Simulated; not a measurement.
**NiHg: enthalpy against pressure**

NiHg, Pm-3m, a = 3.089 Å. The structure is a COD entry; whether it is the stable form wasn't checked. The program: PBEsol, PAW, 420 eV, Γ-centred 14×14×14 mesh on 2 atoms, Gaussian smearing 0.10 eV; no spin polarisation. Cell and atoms are relaxed at each pressure, and no other structure is tried, so the rows at high pressure may lie past a change of phase. y is the enthalpy over the state at zero pressure; there V0 = 14.737 Å³/atom. The pressures are the targets, met within 0.03 GPa.

| P (GPa) | y (eV/atom) |
| --- | --- |
| -1.0 | -0.0923 |
| 0.0 | 0.0000 |
| 1.0 | 0.0917 |
| 4.0 | 0.3632 |
| 12.0 | ? |
| 25.0 | 2.1531 |
| 50.0 | 4.1114 |
| 90.0 | 6.9991 |

Task: Fit y = c1 P + c2 P² + c3 P³ to the other rows, say what c1 and c2 mean, and predict the missing value.

Result: Least squares on the rows shown. y = 0.091023 P − 0.00021208 P² + 7.2004×10⁻⁷ P³. Since dH/dP = V, c1 is V0: 0.091023 eV/GPa × 160.2 = 14.582 Å³ against 14.737; c2 = −V0/(2B0) gives B0 = 215 GPa, where a Birch–Murnaghan fit to the volumes of the same runs (not shown) gives 150 GPa: a cubic over this range folds the higher terms into c2. At P = 12.0 the fit asked for gives 1.0630 eV/atom. The run gave 1.0655 eV/atom, so the fit is 0.0025 eV/atom too low, within twice the rms miss on the fitted rows (0.0013 eV/atom).

Spin–orbit coupling is left out, which can shift energies with elements as heavy as these.

Cost: 8 of the runs behind this (inputs of 2 atoms) took 30 to 40 s of wall time each (median 35 s), on one thread (processor not recorded). Among them: PBEsol cell relaxation, 40 s. Launch command: `dft run input.yaml --threads 1 --pin off --max-ram 1331MiB --backend cpu --events-out ev --progress --plain --runs-dir out`. The program was a development build.
